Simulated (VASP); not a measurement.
# Relaxed cell and band gap by functional: compounds in the rock-salt structure

VASP 6.6.1; each system has one starting cell and one k mesh. ENCUT: 600 eV.

Volume (Å³/atom):

| Functional | MgO | PbSe | PbTe |
|---|---|---|---|
| PBE | 9.56 | 30.02 | 35.42 |
| OPTX + LYP (libxc) | 9.70 | 31.06 | 36.76 |
| PBEint (libxc) | 9.46 | 28.83 | 33.94 |
| TASK | 10.13 | 33.25 | 39.95 |
| rSCAN-L | 9.15 | 29.71 | 35.20 |
| revPBE | 9.79 | 30.84 | 36.39 |

OPTX + LYP (libxc) above PBE for every system; PBEint (libxc) below PBE for every system; TASK above PBE for every system; rSCAN-L below PBE for every system; revPBE above PBE for every system.

Gap, path and mesh (eV):

| Functional | MgO | PbSe | PbTe |
|---|---|---|---|
| PBE | 4.50 | 0.44 | 0.83 |
| OPTX + LYP (libxc) | 4.63 | 0.84 | 1.13 |
| PBEint (libxc) | 4.53 | 0.25 | 0.70 |
| TASK | 6.47 | 1.79 | 2.01 |
| rSCAN-L | 5.45 | 0.67 | 1.10 |
| revPBE | 4.37 | 0.58 | 0.93 |

OPTX + LYP (libxc) above PBE for every system; TASK above PBE for every system; rSCAN-L above PBE for every system.

Limits: Spin-orbit coupling is left out, which matters most with heavy elements; noted under TASK: TASK was built for band gaps, and its volumes can be far off; noted under rSCAN-L: functionals of the density's Laplacian are noisy on the grid, so small differences in pressure and volume may be numerical.

## Input for MgO under PBEint (libxc)

INCAR.step1:
```
SYSTEM = MgO
PREC     = Accurate       ! precision mode
ENCUT    = 600            ! plane-wave cutoff, eV
EDIFF    = 1E-7           ! SCF threshold, eV
ISMEAR   = 0              ! smearing method
SIGMA    = 0.02           ! smearing width, eV
LREAL    = .False.        ! projectors in reciprocal space
LASPH    = .True.         ! aspherical terms in the spheres
GGA_COMPAT= .False.      
ALGO     = Normal         ! electronic algorithm
NELM     = 150            ! most SCF steps
ISIF     = 3              ! what is computed and relaxed
LWAVE    = .False.        ! write WAVECAR
LCHARG   = .False.        ! write CHGCAR
GGA      = LIBXC          ! functional
LIBXC1   = GGA_X_PBEINT 
LIBXC2   = GGA_C_PBEINT 
IBRION   = 2              ! ionic algorithm
EDIFFG   = -0.005         ! ionic threshold
NSW      = 60             ! ionic steps
```

INCAR.step2, as INCAR.step1 but for:
```
- NSW = 60
+ NSW = 40
```

INCAR.step3, as INCAR.step2 but for:
```
- ISIF = 3
- IBRION = 2
- EDIFFG = -0.005
- NSW = 40
+ ISIF = 2
+ NBANDS = 11
```

KPOINTS:
```
k-points
0
Gamma
  8 8 8
```

KPOINTS_OPT:
```
path GXWKGLUWLK,UX
8
line-mode
reciprocal
 0.0000000000  0.0000000000  0.0000000000  G
 0.5000000000  0.0000000000  0.5000000000  X

 0.5000000000  0.0000000000  0.5000000000  X
 0.5000000000  0.2500000000  0.7500000000  W

 0.5000000000  0.2500000000  0.7500000000  W
 0.3750000000  0.3750000000  0.7500000000  K

 0.3750000000  0.3750000000  0.7500000000  K
[... 10 lines left out ...]

 0.5000000000  0.2500000000  0.7500000000  W
 0.5000000000  0.5000000000  0.5000000000  L

 0.5000000000  0.5000000000  0.5000000000  L
 0.3750000000  0.3750000000  0.7500000000  K

 0.6250000000  0.2500000000  0.6250000000  U
 0.5000000000  0.0000000000  0.5000000000  X
```

POSCAR.step1:
```
MgO
1.0
    0.0000000000      2.0970013927      2.0970013927
    2.0970013927      0.0000000000      2.0970013927
    2.0970013927      2.0970013927      0.0000000000
Mg O
1 1
Direct
    0.0000000000      0.0000000000      0.0000000000
    0.5000000000      0.5000000000      0.5000000000
```

Commands (each step's output is kept before the next begins):
```
cat potpaw_PBE.64/Mg/POTCAR potpaw_PBE.64/O/POTCAR > POTCAR
cp INCAR.step1 INCAR
cp POSCAR.step1 POSCAR
mpirun -np 1 vasp_std > vasp.out
cp CONTCAR POSCAR
rm WAVECAR CHG
cp INCAR.step2 INCAR
mpirun -np 1 vasp_std > vasp.out
cp CONTCAR POSCAR
rm WAVECAR CHG
cp INCAR.step3 INCAR
mpirun -np 1 vasp_std > vasp.out
```

Run times: 18 timed runs behind this (inputs of 2 atoms) took 15 s to 16 min of wall time each (median 2.6 min), on 1 to 2 MPI ranks of various AMD EPYC and Intel Xeon processors. The hosts were shared, so the times are rough.
